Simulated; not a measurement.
CH3Cl on the (110) surface of HfO2, space group Fm-3m (No. 225) (top face towards +c; held atoms: 1, 2, 3, 4, 5, 6, 7, 8, 9, 10, 11, 12), one molecule per 36.7 Å². Starting structure (random tilt, lowest atom H over a bridge O-Hf site; the molecule's atoms stand last):

```
CELL_PARAMETERS angstrom
7.20911 0.00000 0.00000
0.00000 5.09761 0.00000
0.00000 0.00000 25.52353
ATOMIC_POSITIONS crystal
Hf 0.25000 0.50000 0.31344
Hf 0.75000 0.50000 0.31344
O 0.50000 0.75000 0.31344
O 0.00000 0.75000 0.31344
O 0.50000 0.25000 0.31344
O 0.00000 0.25000 0.31344
Hf 0.50000 0.00000 0.38405
Hf 0.00000 0.00000 0.38405
O 0.75000 0.25000 0.38405
O 0.25000 0.25000 0.38405
O 0.75000 0.75000 0.38405
O 0.25000 0.75000 0.38405
Hf 0.75000 0.50000 0.46266
Hf 0.25000 0.50000 0.46266
O 0.00000 0.74746 0.45606
O 0.50000 0.74746 0.45606
O 0.00000 0.25254 0.45606
O 0.50000 0.25254 0.45606
Hf 0.00000 0.00000 0.51762
Hf 0.50000 0.00000 0.51762
O 0.25000 0.23993 0.52743
O 0.75000 0.23993 0.52743
O 0.25000 0.76007 0.52743
O 0.75000 0.76007 0.52743
C 0.69935 0.80922 0.64425
Cl 0.70716 0.06362 0.69186
H 0.62544 0.63704 0.66072
H 0.62500 0.88003 0.60893
H 0.84275 0.75180 0.63342
```

Method: DFT PBE, scalar-relativistic, plane waves, PAW. Cutoff 420 eV; k points 2×3×1 on the computed 29-atom cell (Γ-centred); Gaussian smearing, width 0.05 eV; no spin polarisation. The cell repeats along c with a dipole correction in the vacuum.

E_ads is per molecule, from the clean relaxed slab and the free relaxed molecule; negative means bound; no zero-point or thermal terms, forces under 0.04 eV/Å, and the free molecule is spin-polarised where open-shell. Heights count from the highest slab atom.

(1) What does it relax to?

Each end is the local minimum that its start leads to. This functional has no dispersion correction, so weak binding is underestimated.

Answers

(1) E_ads = -0.41 eV; the molecule stays whole. Final structure after 32 steps:

```xyz
29
Lattice="7.2091 0.0000 0.0000 0.0000 5.0976 0.0000 0.0000 0.0000 25.5235" Properties=species:S:1:pos:R:3 pbc="T T T"
Hf    1.8023    2.5488    8.0000
Hf    5.4068    2.5488    8.0000
O     3.6046    3.8232    8.0000
O     0.0000    3.8232    8.0000
O     3.6046    1.2744    8.0000
O     0.0000    1.2744    8.0000
Hf    3.6046    0.0000    9.8023
Hf    0.0000    0.0000    9.8023
O     5.4068    1.2744    9.8023
O     1.8023    1.2744    9.8023
O     5.4068    3.8232    9.8023
O     1.8023    3.8232    9.8023
Hf    5.4020    2.5532   11.7984
Hf    1.8071    2.5541   11.7944
O    -0.0104    3.8161   11.6203
O     3.6131    3.8204   11.6536
O     0.0069    1.2958   11.6289
O     3.5993    1.2957   11.6484
Hf    0.0043    0.0043   13.1917
Hf    3.5941    0.0111   13.2435
O     1.7975    1.2293   13.4738
O     5.4158    1.2311   13.4562
O     1.7793    3.8730   13.4348
O     5.4264    3.8715   13.4726
C     4.5427    3.4210   16.4588
Cl    3.5624    4.9048   16.1181
H     3.8501    2.6575   16.8202
H     5.0173    3.1357   15.5105
H     5.2747    3.6902   17.2257
```

The reference crystal is the fluorite-type form of HfO2, which isn't its usual structure.

Cost: 7 runs of about 43 core-minutes in all, on AMD EPYC 9R45 (Zen 5) (shared hosts).